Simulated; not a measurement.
ZnNi:

```
CELL_PARAMETERS angstrom
2.75418 0.00000 0.00000
0.00000 2.75418 0.00000
0.00000 0.00000 3.21400
ATOMIC_POSITIONS crystal
Zn 0.50000 0.50000 0.50000
Ni 0.00000 0.00000 0.00000
```

```yaml
Program: an electronic-structure code
Task: single point
Functional: PBE
Potentials_or_basis: built-in PAW
Cutoff: "420 eV (not typed: the program's choice for these potentials)"
k_mesh: 10 × 10 × 8
Occupations: fermi-dirac, width 0.05 eV
Spin: collinear spin, ferromagnetic start
Starting_moments: "[0.0, 1.0] μB"
```

On this cell: pressure -1.4 GPa; largest force under 0.003 eV/Å; net moment 0.00 μB per cell; band gap on the k mesh none (metal or under the smearing width).

The same run follows on a disturbed copy (atoms moved at random, drawn with an rms of 0.05 Å):

```
Zn Ni
1.0
     2.75418    0.00000    0.00000
     0.00000    2.75418    0.00000
     0.00000    0.00000    3.21400
Zn Ni
1 1
Cartesian
  1.3372 1.3744 1.5884
  0.0090 -0.0385 -0.0256
```

Problem. What does the disturbed cell give?

Solution. The energy (extrapolated to zero smearing) moves by +4.7 meV/atom; pressure -1.2 GPa; largest force 0.311 eV/Å; net moment 0.00 μB per cell; band gap on the k mesh none (metal or under the smearing width).

Forces in eV/Å, atoms in the order of the input:
```
Zn   0.247 -0.182 -0.048
Ni  -0.247  0.182  0.048
```

Stress tensor (GPa, compression positive):
```
-1.77 -0.16 -0.05
-0.16 -1.71  0.04
-0.05  0.04 -0.03
```

Caveats: the starting moments weren't kept.

Of two timed runs behind this (PBE single point; inputs of 2 atoms), the shorter took 7.9 s of wall time and the longer 45 s, on one thread of Intel Xeon at 2.3 GHz. Launch command: `dft run input.yaml --threads 1 --pin off --max-ram 3584MiB --backend cpu --events-out ev --progress --plain --runs-dir out`. The hosts were shared with other jobs. The program was a development build.
